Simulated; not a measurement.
Ge2Mo under changes of volume

One of the cells (15.041 Å³/atom); the others are scaled copies at fixed shape and fractional positions:

```
Mo Ge
1.0
    -1.66010    1.66010    4.09319
     1.66010   -1.66010    4.09319
     1.66010    1.66010   -4.09319
Mo Ge
1 2
Direct
  0.00000 0.00000 0.00000
  0.33833 0.33833 0.00000
  0.66167 0.66167 0.00000
```

The cell comes from a database or a generator and needn't be the stable form of this composition.

- Program: an electronic-structure code
- Functional: LDA
- Potentials or basis: built-in PAW
- Cutoff: 420 eV (not typed: the program's choice for these potentials)
- k mesh: 11 × 11 × 11
- Occupations: fermi-dirac, width 0.05 eV
- Spin: no spin polarisation

| volume (Å³/atom) | energy over the lowest point (meV/atom) | pressure (GPa) | largest force (eV/Å) |
| --- | --- | --- | --- |
| 14.138 | 6.74 | 5.9 | 0.184 |
| 14.439 | 0.00 | 1.5 | 0.115 |
| 14.740 | 1.02 | -2.4 | 0.050 |
| 15.041 | ? | ? | ? |
| 15.341 | 22.98 | -8.9 | 0.067 |
| 15.642 | 42.46 | -11.7 | 0.119 |
| 15.943 | 66.76 | -14.1 | 0.169 |

Q: What does the run at 15.041 Å³/atom give?

A: Energy over the lowest point 8.94 meV/atom; pressure -5.9 GPa; largest force 0.010 eV/Å.

Worked out: A Birch-Murnaghan fit of order 3 (a polynomial in V^(-2/3)) to the other rows has its minimum at 14.55 Å³/atom with B0 = V·E''(V) = 192 GPa and B' = 4.8 at fixed shape and positions, which overstates the stiffness. It gives 8.97 meV/atom at 15.041 Å³/atom, against the run's 8.94, and -dE/dV = -5.9 GPa, against -5.9.

Energies are extrapolated to zero smearing.

Caveats: the PAW data sets come from PBE, with cores solved anew for the run's functional, which leaves a small shift of forces and pressure.

Run times: 7 timed runs behind this (LDA single point; inputs of 3 atoms) needed 3.8 to 5.4 s of wall time each (median 3.8 s), on 2 threads of Arm Neoverse V1. Launch command: `dft run input.yaml --threads 2 --pin off --max-ram 5632MiB --backend cpu --events-out ev --progress --plain --runs-dir out`. The hosts were shared, and the program was a development build.
